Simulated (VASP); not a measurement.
A run of VASP 6.6.1:

File INCAR:

```
  PREC = Accurate
  ENCUT = 300
  EDIFF = 1E-7
  ISMEAR = 1
  SIGMA = 0.1
  LREAL = F
  LASPH = T
  NELM = 80
  ALGO = Normal
  ISIF = 3
  LWAVE = F
  LCHARG = F
  GGA = PE
  IBRION = 2
  NSW = 90
  EDIFFG = -0.005
  KPAR = 2
```

Contents of KPOINTS:

```
Automatic mesh
0
Gamma
  5 5 3
```

File POSCAR:

```
ZrGeTe                                  
1.0
    3.8917067788      0.0000000000     -0.0000000000
    0.0000000000      3.8917067788      0.0000000000
    0.0000000000      0.0000000000      8.7171270907
  Zr              Ge              Te            
     2     2     2
Direct
     0.0000000000000000    0.5000000000000000    0.2484836856654743
     0.5000000000000000    0.0000000000000000    0.7515163143345258
     1.0000000000000000    0.0000000000000000    0.0000000000000000
     0.5000000000000000    0.5000000000000000    0.0000000000000000
     0.0000000000000000    0.5000000000000000    0.6208952212772643
     0.5000000000000000    0.0000000000000000    0.3791047787227356
```

Potentials or basis: VASP PAW PBE potentials, release 64 (Zr_sv, Ge, Te).

The run is started by

```bash
$ cat potpaw_PBE.64/Zr_sv/POTCAR potpaw_PBE.64/Ge/POTCAR potpaw_PBE.64/Te/POTCAR > POTCAR
$ mpirun -np 2 vasp_std > vasp.out
```

Hardware: 2 MPI ranks on AMD EPYC 7R43 64-Core Processor (Zen 3) (shared host).

**Question.** Estimate the wall time of this run.

**Answer.** Run time: 29 s on 2 MPI ranks on AMD EPYC 7R43 64-Core Processor (Zen 3), on a shared host, peak memory 0.14 GiB a rank. Counts: scf iterations 24, k points 12, ion steps 2.
